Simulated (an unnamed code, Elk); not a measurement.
# unnamed-code LAPW against Elk on As

```
As
1.0
     1.87741    1.08392    3.70434
    -1.87741    1.08392    3.70434
     0.00000   -2.16785    3.70434
As
2
Direct
  0.22443 0.22443 0.22443
  0.77557 0.77557 0.77557
```

Atom numbers follow the list: As1, As2.

The cell is the one relaxed in the Materials Project (mp-11), not relaxed further here; entries there can be hypothetical.

All numbers are computed: DFT, PBE, all-electron LAPW, scalar-relativistic (unnamed code); DFT, PBE, all-electron APW+lo, Dirac cores, scalar-relativistic bands (Elk 11.2.3 with local patches).

For LAPW: a Γ-centred 12×12×12 k mesh, Fermi–Dirac smearing of 0.05 eV, basis error target 0.5 meV/atom, no spin polarisation. Elk uses a Γ-centred 11×11×11 k mesh, Fermi–Dirac smearing of 0.0272 eV, R·Kmax = 8 on the mean sphere radius, lmax = 10.

Levels are in eV from the Fermi level of each run, named by the unnamed code's filling and matched by band index.

Task: Give the gap or its absence and band levels at some symmetry points as each program finds them.

Result: Gap: none: bands cross the Fermi level, a metal.
```json
{"quantity": "third level below zero at S2 (0.638, 0.000, 0.362)", "unnamed code": "-5.995", "Elk": "-5.958", "difference": "+0.037"}
{"quantity": "highest filled level at S2 (0.638, 0.000, 0.362)", "unnamed code": "-3.532", "Elk": "-3.487", "difference": "+0.045"}
{"quantity": "lowest empty level at S2 (0.638, 0.000, 0.362)", "unnamed code": "2.582", "Elk": "2.625", "difference": "+0.043"}
{"quantity": "third empty level at S2 (0.638, 0.000, 0.362)", "unnamed code": "5.569", "Elk": "5.611", "difference": "+0.042"}
{"quantity": "third level below zero at S0 (0.362, -0.362, 0.000)", "unnamed code": "-5.995", "Elk": "-5.958", "difference": "+0.037"}
{"quantity": "highest filled level at S0 (0.362, -0.362, 0.000)", "unnamed code": "-3.532", "Elk": "-3.487", "difference": "+0.045"}
{"quantity": "lowest empty level at S0 (0.362, -0.362, 0.000)", "unnamed code": "2.582", "Elk": "2.625", "difference": "+0.043"}
{"quantity": "third empty level at S0 (0.362, -0.362, 0.000)", "unnamed code": "5.569", "Elk": "5.611", "difference": "+0.042"}
{"quantity": "third level below zero at Γ (0.000, 0.000, 0.000)", "unnamed code": "-2.776", "Elk": "-2.734", "difference": "+0.042"}
{"quantity": "highest filled level at Γ (0.000, 0.000, 0.000)", "unnamed code": "-1.971", "Elk": "-1.937", "difference": "+0.034"}
{"quantity": "lowest empty level at Γ (0.000, 0.000, 0.000)", "unnamed code": "1.321", "Elk": "1.340", "difference": "+0.019"}
{"quantity": "third empty level at Γ (0.000, 0.000, 0.000)", "unnamed code": "2.614", "Elk": "2.650", "difference": "+0.036"}
```

Task: How closely do the listed levels (all under 8 eV) agree, and where least?

Result: On average within 39 meV; the largest difference is 45 meV, for the highest filled level at S2 (0.638, 0.000, 0.362). Mesh, smearing or basis can differ between the runs, so the differences give a measure of numerical error and don't rank the programs.

Wall-clock times with 2 atoms in the input: unnamed code, 59 s on one thread of Arm Neoverse V2. The times give a sense of scale. Some hosts were shared, so the times are rough. The unnamed code was a development build.
